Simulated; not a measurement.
ThS: strain and displacement

```
Th S
1.0
     0.00000    2.86133    2.86133
     2.86133    0.00000    2.86133
     2.86133    2.86133    0.00000
Th S
1 1
Direct
  0.50000 0.50000 0.50000
  0.00000 0.00000 0.00000
```

Atom numbers follow the list: Th1, S2.

The conventional cell has a = 5.723 Å, b = 5.723 Å, c = 5.723 Å, α = 90.00°, β = 90.00°, γ = 90.00°. Th (atom 1) is surrounded by 6 S at 2.86 Å. Around S (atom 2) lie 6 Th at 2.86 Å.

The cell is the one relaxed in the Materials Project (mp-503), not relaxed further here; entries there can be hypothetical.

Spin–orbit coupling is left out, though it moves levels of the heavy atoms by tenths of an eV or more.

Computed with DFT, LDA, all-electron LAPW, scalar-relativistic.

The runs use a Γ-centred 10×10×10 k mesh, Fermi–Dirac smearing of 0.05 eV, basis error target 0.25 meV/atom, no spin polarisation.

The unchanged cell is at -6.11 GPa, so energy changes include a term −P ΔV where the volume moves.

In a metal, stresses and small energies carry noise from the k mesh.

x, y and z are the Cartesian axes of the cell as listed; fractional coordinates follow a strain, and an engineering shear is twice the off-diagonal strain component.

Problem. With this change (xy engineering shear strain of +1 %), what becomes of the energy and stress?

Solution. Energy change under 1 meV/atom; stress change (xx, yy, zz, yz, xz, xy) 0.00, 0.00, 0.00, 0.00, 0.00, -0.07 GPa, compression positive.

Problem. With this change (x and y strained by -1 %, z held), what becomes of the energy and stress?

Solution. Energy change -13 meV/atom; stress change (xx, yy, zz, yz, xz, xy) 3.25, 3.25, 0.43, 0.00, 0.00, 0.00 GPa, compression positive.

Problem. With this change (atom 2 (S) moved by (0.0173, 0.0173, 0.0173) Å), what becomes of the energy and stress and forces?

Solution. Energy change +2 meV/atom; stress change (xx, yy, zz, yz, xz, xy) 0.04, 0.04, 0.04, -0.01, -0.01, -0.01 GPa, compression positive; change of the force on S2 (-0.132, -0.132, -0.132) eV/Å.

Problem. What force constant does this one finite step give for S2 along its displacement (all its periodic images move with it)?

Solution. k = −ΔF·u/|u|² = 7.61 eV/Å², so the force pulls the atom back.

Time and hardware: 4 timed runs behind this (inputs of 2 atoms) took 19 to 53 s of wall time each, on one thread (processor not recorded). The program was a development build.
